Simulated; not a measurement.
**Property card for Rb3Sb**

All numbers below come from an electronic-structure code, DFT PBE, scalar-relativistic, plane waves, PAW.

Plane waves to 420 eV, a k mesh through Γ of 6×6×4 on the computed 8-atom cell and Gaussian smearing (0.01 eV); no spin polarisation.

The structure is relaxed at this level of theory with its symmetry kept. Whether it is the stable form of this composition wasn't checked.

```cif
data_structure
_symmetry_space_group_name_H-M 'P 1'
_symmetry_Int_Tables_number 1
_cell_length_a 6.4211
_cell_length_b 6.4211
_cell_length_c 11.3755
_cell_angle_alpha 90.000
_cell_angle_beta 90.000
_cell_angle_gamma 120.000
_cell_volume 406.18
loop_
_atom_site_label
_atom_site_type_symbol
_atom_site_fract_x
_atom_site_fract_y
_atom_site_fract_z
_atom_site_occupancy
Rb1 Rb 0.00000 0.00000 0.25000 1
Rb2 Rb 0.00000 0.00000 0.75000 1
Rb3 Rb 0.33333 0.66667 0.58060 1
Rb4 Rb 0.66667 0.33333 0.08060 1
Rb5 Rb 0.66667 0.33333 0.41940 1
Rb6 Rb 0.33333 0.66667 0.91940 1
Sb1 Sb 0.33333 0.66667 0.25000 1
Sb2 Sb 0.66667 0.33333 0.75000 1
```

**Question.** Formation energy from the elements' standard states (uncorrected)?

**Answer.** -0.366 eV/atom.

**Question.** Kohn–Sham band gap?

**Answer.** 0.08 eV.

**Question.** Löwdin character of the top 1 eV of the valence band?

**Answer.** Sb 5p 76 %, Rb 5s 19 %.

**Question.** Löwdin character of the lowest 1 eV of the conduction band?

**Answer.** Rb 5s 46 %, Sb 5p 32 %, Sb 5s 11 %, unprojected 9 %.

**Question.** Bader charges (e)?

**Answer.** Rb (2 in the cell) 0.63, Rb (4 in the cell) 0.64, Sb (2 in the cell) -1.92.

Spin-orbit coupling is left out, which matters for the bands of heavy elements.

Cost: 3 timed runs behind this needed 4.5 s to 2 min of wall time each, on 1 to 2 threads of Arm Neoverse V1 (where recorded). Of these: PBE single point, 2 min on 2 threads. Launch command of the longest: `dft run input.yaml --threads 2 --pin off --max-ram 5120MiB --backend cpu --events-out ev --progress --plain --runs-dir out`. Some hosts were shared, and the program was a development build.
